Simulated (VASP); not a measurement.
B2O3:

```xyz
10
Lattice="3.9087 -2.3092 0.0000 3.9087 2.3092 0.0000 0.0000 0.0000 4.1334" Properties=species:S:1:pos:R:3 pbc="T T T"
O     1.6352   -0.6018    1.7295
O     6.1821    0.6018    3.7962
O     1.6352    0.6018    3.7962
O     6.1821   -0.6018    1.7295
O     3.9087    1.1772    0.0008
O     3.9087   -1.1772    2.0675
B     6.5274    0.7364    2.3469
B     1.2899   -0.7364    0.2802
B     6.5274   -0.7364    0.2802
B     1.2899    0.7364    2.3469
```

The cell is a database's computed one.

A sound run:

* Program: VASP 6.6.1
* Task: dielectric tensor
* Functional: PBE
* Potentials or basis: VASP PAW PBE potentials, release 64 (O, B)
* Cutoff: 800 eV
* k mesh: 8 × 8 × 8
* Occupations: gaussian, width 0.01 eV
* Spin: no spin polarisation

It gives band gap on the k mesh 8.62 eV, indirect (least direct gap 8.90 eV).

Problem. What do these careless settings give instead: cutoff 400 eV in place of 800 eV; k mesh 5 × 5 × 5 in place of 8 × 8 × 8?

Solution. Band gap on the k mesh 8.65 eV, indirect (least direct gap 8.91 eV). The run converged, but these numbers show the error of the settings and aren't properties of the crystal.

Timing: of two timed runs behind this (inputs of 10 atoms), the shorter needed 6.6 min of wall time and the longer 60 min, on one MPI rank of Intel Xeon Platinum 8259CL (Skylake/Cascade Lake). Launch command: `mpirun -np 1 vasp_std > vasp.out`. The hosts were shared with other jobs.
